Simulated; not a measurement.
Relaxing LuRu₃B₂

**The experiment.** The Crystallography Open Database holds a cell as deposited of hexagonal LuRu3B2 (space group P6/mmm), temperature not stated (1980, doi:10.1021/ic50213a022): a, c = 5.439, 3.016 Å, 12.88 Å³/atom.

Computed with an electronic-structure code (plane waves, PAW, 420 eV cutoff): HSE06, scalar-relativistic, no spin polarisation, Γ-centred 6×6×8 mesh, 0.05 eV Gaussian smearing. The datasets are the program's generated set soft_2.

The chain of runs began from a cell as deposited in COD, expanded in volume.

The first cell, 1 % over the database's volume:

```yaml
crystal:
  lattice:
    - [5.45707, 0.00000, 0.00000]
    - [-2.72853, 4.72596, 0.00000]
    - [0.00000, 0.00000, 3.02602]
  atoms:
    - { symbol: Lu, position: [0.00000, 0.00000, 0.00000] }
    - { symbol: B, position: [0.33333, 0.66667, 0.00000] }
    - { symbol: B, position: [0.66667, 0.33333, 0.00000] }
    - { symbol: Ru, position: [0.50000, 0.00000, 0.50000] }
    - { symbol: Ru, position: [0.50000, 0.50000, 0.50000] }
    - { symbol: Ru, position: [0.00000, 0.50000, 0.50000] }
```

The runs in order:

```tsv
run	level	k-mesh	kind	V (Å³/atom)	P (GPa)	E − E(final) (meV/atom)	gap on the mesh (eV)
1	PBE	4×4×6	cell and atoms relaxed	13.05	-0.1	–	metal
2	HSE06	6×6×8	fixed cell	13.05	-5.8	7.7	metal
3	HSE06	6×6×8	shape and atoms relaxed, volume fixed	12.55	3.7	2.1	metal
4	HSE06	6×6×8	shape and atoms relaxed, volume fixed	12.73	0.0	0.0	metal
```

The volume is at zero pressure for this level.

The final structure (symmetry read at 0.01 Å). Symmetry: P6/mmm, No. 191, hexagonal system. Conventional cell: a = 5.411 Å, b = 5.411 Å, c = 3.014 Å, α = 90.00°, β = 90.00°, γ = 120.00°. Lu (site symmetry 6/mmm) has 2 Lu at 3.01 Å and 12 Ru at 3.10 Å and 6 B at 3.12 Å as nearest neighbours. B (site symmetry -6m2) has 6 Ru at 2.17 Å as nearest neighbours. Ru (site symmetry mmm) is surrounded by 4 B at 2.17 Å. (Neighbours are counted to 15 % beyond the shortest distance.)

At the final geometry the gap, band path included, is zero (metallic). The runs in the table took roughly 40 core-minutes.

**What lies behind the numbers.**

The calculation's cell holds 79 valence electrons, an odd number. Without magnetic order each band takes two, so one stays part-filled and the crystal must be a metal. (Only strong correlation, outside this picture, could make a Mott insulator of it.)

**Comparison.** The computed cell (5.411, 3.014 Å, 12.73 Å³/atom) differs from the database's by −1.1 % in volume, about −0.4 % in length. The static lattice lacks zero-point motion and thermal expansion; that covers some of the miss, perhaps all.

These numbers lack spin–orbit coupling. Spin polarisation wasn't tried. Pressures of hybrids are less tightly converged. For a metal under a hybrid functional this mesh is coarse.
